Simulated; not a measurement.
## Calculated 14N nuclear quadrupole resonance for SrH4N2

Cell: a computed structure from the Materials Project (it need not be an observed phase), atoms as given.

Space group P2_1/c (No. 14); a = 6.7222, b = 7.7476, c = 6.6486 Å, β = 109.82°.

| site | Wyckoff | site symmetry | x | y | z |
| --- | --- | --- | --- | --- | --- |
| Sr | 4e | 1 | 0.7500 | 0.6228 | 0.4987 |
| H5 | 4e | 1 | 0.5642 | 0.9658 | 0.3796 |
| H9 | 4e | 1 | 0.3926 | 0.8217 | 0.2586 |
| H13 | 4e | 1 | 0.1260 | 0.7735 | 0.8281 |
| H17 | 4e | 1 | 0.0252 | 0.9117 | 0.6414 |
| N21 | 4e | 1 | 0.5235 | 0.8848 | 0.2501 |
| N25 | 4e | 1 | 0.0034 | 0.8597 | 0.7742 |

One atom of each set is listed.

Level of theory: DFT, PBE, plane waves and PAW, scalar-relativistic, 420 eV cutoff, Γ-centred 5×4×5 k-points, Fermi–Dirac smearing 0.02 eV.

14N: I = 1, Q = 20.44 mb (year-2017 value). Static lattice, zero field.

**Question.** Predict the zero-field 14N lines of each site.

**Answer.** For I = 1 the lines are ν± = (3/4)|C_Q|(1 ± η/3) and ν₀ = |C_Q|η/2.

```csv
site,atoms,V_zz (10²¹ V/m²),C_Q (MHz),η,line frequencies (MHz)
N21,4,-7.20,-3.56,0.83,"1.48, 1.93, 3.41"
N25,4,-7.32,-3.62,0.81,"1.47, 1.98, 3.45"
```

Timing: the run behind this (28 atoms in its input) took 87 s (wall time) on one thread of Arm Neoverse V1. Launch command: `dft run input.yaml --threads 1 --pin off --max-ram 2560MiB --backend cpu --events-out ev --progress --plain --runs-dir out`. The host was shared, and the program was a development build.
